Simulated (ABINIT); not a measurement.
# MoPt (P1) in ABINIT: reference runs

How does MoPt come out in PBE? The cell is run as given.

All numbers are computed with ABINIT 10.8.3 (patched build); they aren't measurements. Logs are shortened: lines on timing, memory, paths and dates and some standing lists are left out, and cuts for length are marked. The log counts tension as positive stress, the text compression.

## Step 1: The structure

The typed cell holds 2 atoms: a = 2.926 Å, b = 3.043 Å, c = 4.830 Å, α = 98.87°, β = 87.45°, γ = 121.28°.

The cell comes from a database or a generator and needn't be the stable form of this composition.

## Step 2: Single point, PBE

run.abi reads:

```
pp_dirpath "./"
pseudos "Mo.GGA_PBE-JTH.xml, Pt.GGA_PBE-JTH.xml"

structure "poscar:POSCAR"
natom 2
chkprim 0
chksymtnons 0
tolsym 1.0e-6

ecut 435.382180 eV
pawecutdg 32.0
pawxcdev 0

kptopt 1
ngkpt 11 10 6
nshiftk 1
shiftk 0.0 0.0 0.0

ixc 11

nband 16
occopt 3
tsmear 0.05 eV

nstep 100
tolvrs 1.0e-9

iomode 3
prtwf 0
prtden 0
prteig 0
prtebands 0
```

POSCAR reads:

```
MoPt
1.0
    2.9247529900     -0.0643787900      0.0636010700
   -1.5181301600      2.6271508100     -0.2340049500
    0.1020486300     -0.3746301900      4.8148344500
Mo Pt
1 1
Direct
    0.6399740100      0.3022758000      0.9999043600  Mo
    0.3600259900      0.6977242000      0.5000956400  Pt
```

Potentials or basis: JTH PAW PBE v2.0.

Launch:

```bash
> abinit run.abi > log 2>&1
```

run.abo:

```text
.Version 10.8.3 of ABINIT
 Symmetries : space group P1 (#  1); Bravais aP (primitive triclinic)
================================================================================
 Values of the parameters that define the memory need of the present run
     intxc =       0    ionmov =       0      iscf =      17    lmnmax =      18
     lnmax =       6     mgfft =      36  mpssoang =       3    mqgrid =    3001
     natom =       2  nloc_mem =       2    nspden =       1   nspinor =       1
    nsppol =       1      nsym =       1    n1xccc =       1    ntypat =       2
    occopt =       3   xclevel =       2
       mpw =         764          nfft =       17280          nkpt =         332
 PAW method is used; the additional fine FFT grid is defined by:
   mgfftf=        48    nfftf =     43200
================================================================================
================================================================================

--------------------------------------------------------------------------------
------------- Echo of variables that govern the present computation ------------
--------------------------------------------------------------------------------
 -outvars: echo values of preprocessed input variables --------
            acell      1.0000000000E+00  1.0000000000E+00  1.0000000000E+00 Bohr
              amu      9.59400000E+01  1.95080000E+02
          chkprim           0
      chksymtnons           0
             ecut      1.60000000E+01 Hartree
                       outvar_i_n : Printing only first  50 k-points.
              ixc          11
                       outvar_i_n : Printing only first  50 k-points.
         kptrlatt       11    0    0      0   10    0      0    0    6
          kptrlen      5.47695359E+01
            natom           2
            nband          16
            ngfft          20      24      36
          ngfftdg          30      30      48
             nkpt         332
            nstep         100
             nsym           1
           ntypat           2
                       prtocc : prtvol=0, do not print more k-points.
           occopt           3
        pawecutdg      3.20000000E+01 Hartree
         pawxcdev           0
           prtden           0
        prtebands           0
           prteig           0
            prtwf           0
            rprim      5.5269821370E+00 -1.2165828142E-01  1.2018860361E-01
                      -2.8688502259E+00  4.9645955224E+00 -4.4220526761E-01
                       1.9284396222E-01 -7.0794845760E-01  9.0987184521E+00
          spgroup           1
           tolsym      1.00000000E-06
           tolvrs      1.00000000E-09
           tsmear      1.83746611E-03 Hartree
            typat      1  2
           useylm           1
                       outvars : Printing only first  50 k-points.
           xangst      1.5149107607E+00  3.7832900005E-01  4.7843429576E+00
                       4.4785014279E-02  1.6224977350E+00  2.2675048374E+00
            xcart      2.8627664430E+00  7.1493819558E-01  9.0410978822E+00
                       8.4631411533E-02  3.0660763590E+00  4.2849631319E+00
             xred      6.3997401000E-01  3.0227580000E-01  9.9990436000E-01
                       3.6002599000E-01  6.9772420000E-01  5.0009564000E-01
            znucl       42.00000   78.00000

================================================================================

 chkinp: Checking input parameters for consistency.

================================================================================
== DATASET  1 ==================================================================

--- !DatasetInfo
iteration_state: {dtset: 1, }
dimensions: {natom: 2, nkpt: 332, mband: 16, nsppol: 1, nspinor: 1, nspden: 1, mpw: 764, }
cutoff_energies: {ecut:  16.0, pawecutdg:  32.0, }
electrons: {nelect:   2.40000000E+01, charge:   0.00000000E+00, occopt:   3.00000000E+00, tsmear:   1.83746611E-03, }
meta: {optdriver: 0, ionmov: 0, optcell: 0, iscf: 17, paral_kgb: 0, }
...

 Exchange-correlation functional for the present dataset will be:
  GGA: Perdew-Burke-Ernzerhof functional - ixc=11
  J.P.Perdew, K.Burke, M.Ernzerhof, PRL 77, 3865 (1996)

 Real(R)+Recip(G) space primitive vectors, cartesian coordinates (Bohr,Bohr^-1):
 R(1)=  5.5269821 -0.1216583  0.1201886  G(1)=  0.1831737  0.1062396  0.0043839
 R(2)= -2.8688502  4.9645955 -0.4422053  G(2)=  0.0041726  0.2052521  0.0158817
 R(3)=  0.1928440 -0.7079485  9.0987185  G(3)= -0.0022168  0.0085721  0.1106195
 Unit cell volume ucvol=  2.4489535E+02 bohr^3
 Angles (23,13,12)=  9.88666011E+01  8.74502231E+01  1.21283731E+02 degrees

 Coarse grid specifications (used for wave-functions):

 getcut: wavevector=  0.0000  0.0000  0.0000  ngfft=  20  24  36
         ecut(hartree)=     16.000   => boxcut(ratio)=   2.01126

 Fine grid specifications (used for densities):

 getcut: wavevector=  0.0000  0.0000  0.0000  ngfft=  30  30  48
[... 49 lines left out ...]

 At SCF step   18       nres2   =  1.30E-10 < tolvrs=  1.00E-09 =>converged.

 Cartesian components of stress tensor (hartree/bohr^3)
  sigma(1 1)=  9.03934639E-04  sigma(3 2)= -3.58454808E-04
  sigma(2 2)=  8.26977158E-04  sigma(3 1)=  9.11852956E-05
  sigma(3 3)=  7.71169793E-04  sigma(2 1)=  4.00631613E-05

--- !ResultsGS
iteration_state: {dtset: 1, }
comment   : Summary of ground state results
lattice_vectors:
- [  5.5269821,  -0.1216583,   0.1201886, ]
- [ -2.8688502,   4.9645955,  -0.4422053, ]
- [  0.1928440,  -0.7079485,   9.0987185, ]
lattice_lengths: [   5.52963,    5.75092,    9.12826, ]
lattice_angles: [ 98.867,  87.450, 121.284, ] # degrees, (23, 13, 12)
lattice_volume:   2.4489535E+02
convergence: {deltae:  4.505E-12, res2:  1.302E-10, residm:  3.055E-05, diffor: null, }
etotal    :  -9.58499526E+01
entropy   :   0.00000000E+00
fermie    :   3.35259278E-01
cartesian_stress_tensor: # hartree/bohr^3
- [  9.03934639E-04,   4.00631613E-05,   9.11852956E-05, ]
- [  4.00631613E-05,   8.26977158E-04,  -3.58454808E-04, ]
- [  9.11852956E-05,  -3.58454808E-04,   7.71169793E-04, ]
pressure_GPa:  -2.4538E+01
xred      :
- [  6.3997E-01,   3.0228E-01,   9.9990E-01, Mo]
- [  3.6003E-01,   6.9772E-01,   5.0010E-01, Pt]
cartesian_forces: # hartree/bohr
- [  5.30082432E-03,   8.36556020E-03,   6.57180162E-03, ]
- [ -5.30082432E-03,  -8.36556020E-03,  -6.57180162E-03, ]
force_length_stats: {min:   1.18857020E-02, max:   1.18857020E-02, mean:   1.18857020E-02, }
...

 Integrated electronic density in atomic spheres:
 ------------------------------------------------
 Atom  Sphere_radius  Integrated_density
    1        2.20740         11.09598923
    2        2.51622          8.46184419

================================================================================

 ----iterations are completed or convergence reached----

 Mean square residual over all n,k,spin=   92.164E-10; max=  30.546E-06
 reduced coordinates (array xred) for    2 atoms
       0.639974010000      0.302275800000      0.999904360000
       0.360025990000      0.697724200000      0.500095640000
 rms dE/dt=  3.8327E-02; max dE/dt=  5.4966E-02; dE/dt below (all hartree)
    1      -0.029206265275     -0.023175381331     -0.054823360886
    2       0.028933089343      0.023661151406      0.054966277504

 cartesian coordinates (angstrom) at end:
    1      1.51491076072069     0.37832900004952     4.78434295757618
    2      0.04478501427931     1.62249773495048     2.26750483742382

 cartesian forces (hartree/bohr) at end:
    1      0.00530082431953     0.00836556019969     0.00657180162080
    2     -0.00530082431953    -0.00836556019969    -0.00657180162080
 frms,max,avg= 6.8622133E-03 8.3655602E-03   2.416E-05 -3.595E-05 -1.116E-05 h/b

 cartesian forces (eV/Angstrom) at end:
    1      0.27257934602368     0.43017440135720     0.33793562661499
    2     -0.27257934602368    -0.43017440135720    -0.33793562661499
 frms,max,avg= 3.5286919E-01 4.3017440E-01   1.243E-03 -1.849E-03 -5.740E-04 e/A
 length scales=  1.000000000000  1.000000000000  1.000000000000 bohr
              =  0.529177210544  0.529177210544  0.529177210544 angstroms
 Fermi (or HOMO) energy (hartree) =   0.33526   Average Vxc (hartree)=  -0.43172
 Eigenvalues (hartree) for nkpt= 332  k points:
 kpt#   1, nband= 16, wtk=  0.00152, kpt=  0.0000  0.0000  0.0000 (reduced coord)
  -1.91762   -0.96743   -0.94963   -0.94604    0.04110    0.14262    0.21334    0.22739
   0.23812    0.26927    0.27729    0.30589    0.33229    0.34864    0.39015    0.39599
      occupation numbers for kpt#   1
   2.00000    2.00000    2.00000    2.00000    2.00000    2.00000    2.00000    2.00000
   2.00000    2.00000    2.00000    2.00000    1.66798    0.00137    0.00000    0.00000
 prteigrs : prtvol=0 or 1, do not print more k-points.

--- !EnergyTerms
iteration_state     : {dtset: 1, }
comment             : Components of total free energy in Hartree
kinetic             :  1.73581712161340E+01
hartree             :  1.52782495911708E+01
xc                  : -6.61318738922516E+00
Ewald energy        : -8.45301369790643E+01
psp_core            :  5.84084517590155E+00
local_psp           : -5.42507712480076E+01
PAW spherical_terms :  1.10675870352547E+01
internal            : -9.58492425978359E+01
'-kT*entropy'       : -7.25273184384307E-04
total_energy        : -9.58499678710203E+01
total_energy_eV     : -2.60821049740320E+03
...

--- !EnergyTermsDC
iteration_state     : {dtset: 1, }
comment             : '"Double-counting" decomposition of free energy'
band_energy         : -5.97184293939260E+00
Ewald energy        : -8.45301369790643E+01
psp_core            :  5.84084517590155E+00
xc_dc               : -1.36846522630207E+01
PAW spherical_terms :  2.49655969080467E+00
internal            : -9.58492273147713E+01
'-kT*entropy'       : -7.25273184384307E-04
total_energy_dc     : -9.58499525879557E+01
total_energy_dc_eV  : -2.60821008152983E+03
...

--- !EnergyTermsWithPAWCore
iteration_state     : {dtset: 1, }
comment             : 'Components of total free energy, including PAW core contributions'
Total energy        : -2.24627427206109E+04
Total energy DC     : -2.24627427053278E+04
Total energy (eV)   : -6.11242368314642E+05
Total energy DC (eV): -6.11242367898768E+05
...

 Cartesian components of stress tensor (hartree/bohr^3)
  sigma(1 1)=  9.03934639E-04  sigma(3 2)= -3.58454808E-04
  sigma(2 2)=  8.26977158E-04  sigma(3 1)=  9.11852956E-05
  sigma(3 3)=  7.71169793E-04  sigma(2 1)=  4.00631613E-05

-Cartesian components of stress tensor (GPa)         [Pressure= -2.4538E+01 GPa]
- sigma(1 1)=  2.65946753E+01  sigma(3 2)= -1.05461046E+01
- sigma(2 2)=  2.43305080E+01  sigma(3 1)=  2.68276402E+00
- sigma(3 3)=  2.26885986E+01  sigma(2 1)=  1.17869890E+00

== END DATASET(S) ==============================================================
================================================================================

 -outvars: echo values of variables after computation  --------
            acell      1.0000000000E+00  1.0000000000E+00  1.0000000000E+00 Bohr
           etotal     -9.5849952588E+01
            fcart      5.3008243195E-03  8.3655601997E-03  6.5718016208E-03
                      -5.3008243195E-03 -8.3655601997E-03 -6.5718016208E-03
            rprim      5.5269821370E+00 -1.2165828142E-01  1.2018860361E-01
                      -2.8688502259E+00  4.9645955224E+00 -4.4220526761E-01
                       1.9284396222E-01 -7.0794845760E-01  9.0987184521E+00
           strten      9.0393463885E-04  8.2697715849E-04  7.7116979305E-04
                      -3.5845480816E-04  9.1185295648E-05  4.0063161321E-05
           xangst      1.5149107607E+00  3.7832900005E-01  4.7843429576E+00
                       4.4785014279E-02  1.6224977350E+00  2.2675048374E+00
             xred      6.3997401000E-01  3.0227580000E-01  9.9990436000E-01
                       3.6002599000E-01  6.9772420000E-01  5.0009564000E-01
 Calculation completed.
```

Wall time 3.2 min (1 thread of Arm Neoverse V1, shared host); peak memory 0.22 GiB.

Results:

```
Free energy                                           : -2608.2101 eV
Pressure                                              : -24.5 GPa
Largest force                                         : 0.611 eV/Å
Band gap on the k mesh                                : none (metal or under the smearing width)
Valence electrons inside the program's atomic spheres : Mo 11.10; Pt 8.46
```

Forces in eV/Å, atoms in the order of the input:
```
Mo   0.273  0.430  0.338
Pt  -0.273 -0.430 -0.338
```

Levels at points of the mesh, in eV from the Fermi level:
```csv
k point,band 8,band 9,band 10,band 11,band 12,band 13,band 14,band 15,band 16
"(0.00, 0.00, 0.00)",-2.94,-2.64,-1.80,-1.58,-0.80,-0.08,0.36,1.49,1.65
"(0.00, 0.50, 0.00)",-2.83,-2.40,-2.29,-0.89,-0.50,1.84,2.20,2.94,4.52
"(0.00, 0.00, 0.50)",-3.43,-2.80,-2.20,-2.12,-1.42,-0.54,0.25,1.48,1.91
"(0.00, 0.50, 0.50)",-3.05,-2.13,-0.55,-0.31,0.55,0.74,1.69,2.67,2.98
```

Caveat: so large a pressure means that the cell lies far from this level's equilibrium, or that cutoff or potentials fall short.
